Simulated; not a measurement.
Pressure against volume: TiPt

```cif
data_structure
_symmetry_space_group_name_H-M 'P 1'
_symmetry_Int_Tables_number 1
_cell_length_a 3.1920
_cell_length_b 3.1920
_cell_length_c 3.1920
_cell_angle_alpha 90.000
_cell_angle_beta 90.000
_cell_angle_gamma 90.000
_cell_volume 32.52
loop_
_atom_site_label
_atom_site_type_symbol
_atom_site_fract_x
_atom_site_fract_y
_atom_site_fract_z
_atom_site_occupancy
Ti1 Ti 0.50000 0.50000 0.50000 1
Pt1 Pt 0.00000 0.00000 0.00000 1
```

The runs use the primitive cell with vectors (3.192, 0.000, 0.000), (0.000, 3.192, 0.000), (0.000, 0.000, 3.192) Å, to which the k mesh refers.

Conventional cell: a = 3.192 Å, b = 3.192 Å, c = 3.192 Å, α = 90.00°, β = 90.00°, γ = 90.00°. Ti (atom 1) has 8 Pt at 2.76 Å as nearest neighbours. Around Pt (atom 2) lie 8 Ti at 2.76 Å.

The cell is COD entry 1523470, as deposited and not checked against the literature; nothing was relaxed.

No spin–orbit coupling, which matters for the heavy atoms here.

These are results of DFT, PBE, all-electron LAPW, scalar-relativistic, not measurements.

For LAPW: a Γ-centred 10×10×10 k mesh, Fermi–Dirac smearing of 0.05 eV, basis error target 0.5 meV/atom, no spin polarisation.

The cell above is scaled evenly, with fractional coordinates and shape held.

| V/V(cell) | V (Å³/atom) | P, LAPW (GPa) |
| --- | --- | --- |
| 0.9500 | 15.448 | 8.12 |
| 0.9750 | 15.855 | 2.73 |
| 1.0000 | 16.261 | -1.95 |
| 1.0250 | 16.668 | -6.02 |
| 1.0500 | 17.074 | -9.55 |

Q: What do Birch–Murnaghan fits to the pressures give?

A: LAPW: V0 = 16.08 Å³/atom, B0 = 183 GPa, B0′ = 4.6.

Timing: 5 timed runs behind this (inputs of 2 atoms) took 13 to 18 s of wall time each (median 16 s), on one thread (processor not recorded). Launch command: `dft run input.yaml --threads 1 --pin off --max-ram 2048MiB --backend cpu --events-out ev --progress --plain --runs-dir out`. The program was a development build.
